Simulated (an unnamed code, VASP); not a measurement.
Al3Au: VASP beside the unnamed code

```
CELL_PARAMETERS angstrom
-2.02533 2.02533 4.05660
2.02533 -2.02533 4.05660
2.02533 2.02533 -4.05660
ATOMIC_POSITIONS crystal
Au 0.00708 0.99517 0.00214
Al 0.50900 0.50760 0.99975
Al 0.25261 0.75989 0.49439
Al 0.73829 0.24193 0.48663
```

Change from the starting cell: atoms moved at random, drawn with an rms of 0.05 Å.

Alike in both runs: task single point; functional PBE; k mesh 9 × 9 × 9; occupations fermi-dirac, width 0.05 eV; no spin polarisation.

|  | VASP | unnamed code |
| --- | --- | --- |
| version | VASP 6.6.1 | unnamed code |
| potentials or method | VASP PAW PBE potentials, release 64 (Au, Al) | unnamed-code PAW |
| plane-wave cutoff (eV) | 520 | 420 |
| valence electrons in the cell | 20 | 28 |

```csv
,VASP,unnamed code,unnamed code less VASP
gap on the k mesh at the Fermi level (eV),none,none,-
pressure (GPa),0.5,0.6,+0.12
largest component of the traceless stress (GPa),0.35,0.36,+0.003
rms of the force components (eV/Å),0.114,0.114,+0.0002
```

Atom by atom the forces differ by 0.000 eV/Å (rms over components). A gap of «none» marks a metal or a gap that the smearing closes. With one functional, cell and mesh, what is left measures potentials, basis and numerics. The two sets of potentials don't hold the same shells in valence.

The runs have no spin-orbit coupling, so splittings on Au are missing.

Cost of the runs:

- unnamed code: 15 s of wall time on 2 threads of an AMD EPYC 7R43 (Zen 3), started by `dft run input.yaml --threads 2 --pin off --max-ram 5120MiB --backend cpu --events-out ev --progress --plain --runs-dir out`.

Each time is that of a single run on a host shared with other jobs, which can slow it. A time includes anything else that the run computed. The unnamed code was a development build. These times show the scale of the cost.
